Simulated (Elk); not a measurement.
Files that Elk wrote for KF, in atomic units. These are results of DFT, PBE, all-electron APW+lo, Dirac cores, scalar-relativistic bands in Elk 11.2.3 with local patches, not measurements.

```
CELL_PARAMETERS angstrom
0.00000 2.65441 2.65441
2.65441 0.00000 2.65441
2.65441 2.65441 0.00000
ATOMIC_POSITIONS crystal
K 0.00000 0.00000 0.00000
F 0.50000 0.50000 0.50000
```

The cell is the one relaxed in the Materials Project (mp-463), not relaxed further here; entries there can be hypothetical.

Settings: a Γ-centred 8×8×8 k mesh, Fermi–Dirac smearing of 0.0272 eV, R·Kmax = 8 on the mean sphere radius, lmax = 10, no spin polarisation; local orbitals for empty d or f shells were added to the species files; no run of a second program bears this one out, and levels, gaps and moments can depend on Elk's basis and start.

EVALCORE.OUT

```
Species :    1 (K), atom :    1
 n =  1, l =  0, k =  1 :   -129.1135771    
 n =  2, l =  0, k =  1 :   -12.67439903    
 n =  2, l =  1, k =  1 :   -10.05196497    
 n =  2, l =  1, k =  2 :   -9.945681965    
Species :    2 (F), atom :    1
 n =  1, l =  0, k =  1 :   -23.94304378
```

LINENGY.OUT

```
Species : 1 (K), atom : 1
 APW functions :
  l = 0, energy derivative = 0 :   0.1500000000    
  l = 1, energy derivative = 0 :   0.1500000000    
  l = 2, energy derivative = 0 :   0.1500000000    
  l = 3, energy derivative = 0 :   0.1500000000    
  l = 4, energy derivative = 0 :   0.1500000000    
  l = 5, energy derivative = 0 :   0.1500000000    
  l = 6, energy derivative = 0 :   0.1500000000    
  l = 7, energy derivative = 0 :   0.1500000000    
  l = 8, energy derivative = 0 :   0.1500000000    
  l = 9, energy derivative = 0 :   0.1500000000    
  l = 10, energy derivative = 0 :   0.1500000000    
 local-orbital functions :
  l.o. = 1, l = 0, energy derivative = 0 :   0.1500000000    
  l.o. = 1, l = 0, energy derivative = 1 :   0.1500000000    
  l.o. = 2, l = 1, energy derivative = 0 :   0.1500000000    
  l.o. = 2, l = 1, energy derivative = 1 :   0.1500000000    
  l.o. = 3, l = 0, energy derivative = 0 :   0.1500000000    
  l.o. = 3, l = 0, energy derivative = 0 :  -0.9831153476    
  l.o. = 4, l = 1, energy derivative = 0 :   0.1500000000    
  l.o. = 4, l = 1, energy derivative = 0 :  -0.3507886019    
  l.o. = 5, l = 2, energy derivative = 0 :   0.3000000000    
  l.o. = 5, l = 2, energy derivative = 1 :   0.3000000000    
  l.o. = 6, l = 2, energy derivative = 0 :   0.3000000000    
  l.o. = 6, l = 2, energy derivative = 1 :   0.3000000000    
  l.o. = 6, l = 2, energy derivative = 2 :   0.3000000000    
Species : 2 (F), atom : 1
 APW functions :
  l = 0, energy derivative = 0 :   0.1500000000    
  l = 1, energy derivative = 0 :   0.1500000000    
  l = 2, energy derivative = 0 :   0.1500000000    
  l = 3, energy derivative = 0 :   0.1500000000    
  l = 4, energy derivative = 0 :   0.1500000000    
  l = 5, energy derivative = 0 :   0.1500000000    
  l = 6, energy derivative = 0 :   0.1500000000    
  l = 7, energy derivative = 0 :   0.1500000000    
  l = 8, energy derivative = 0 :   0.1500000000    
  l = 9, energy derivative = 0 :   0.1500000000    
  l = 10, energy derivative = 0 :   0.1500000000    
 local-orbital functions :
  l.o. = 1, l = 0, energy derivative = 0 :   0.1500000000    
  l.o. = 1, l = 0, energy derivative = 1 :   0.1500000000    
  l.o. = 2, l = 1, energy derivative = 0 :   0.1500000000    
  l.o. = 2, l = 1, energy derivative = 1 :   0.1500000000    
  l.o. = 3, l = 0, energy derivative = 0 :   0.1500000000    
  l.o. = 3, l = 0, energy derivative = 0 :  -0.6999847970    
  l.o. = 4, l = 1, energy derivative = 0 :   0.1500000000    
  l.o. = 4, l = 1, energy derivative = 0 :   0.1680860088E-01
  l.o. = 5, l = 1, energy derivative = 0 :   0.1500000000    
  l.o. = 5, l = 1, energy derivative = 1 :   0.1500000000    
  l.o. = 5, l = 1, energy derivative = 2 :   0.1500000000
```

Task: The reference level, the valence-band top, lies at -0.03904 Ha. How far below it, in eV, is the 1s level of the first atom?

Result: 3512.3 eV.

Time and hardware: the Elk run behind this (2 atoms in its input) took 35 s (wall time) on one thread of Arm Neoverse V1. The command was `OMP_NUM_THREADS=1 elk`. The host was shared with other jobs.
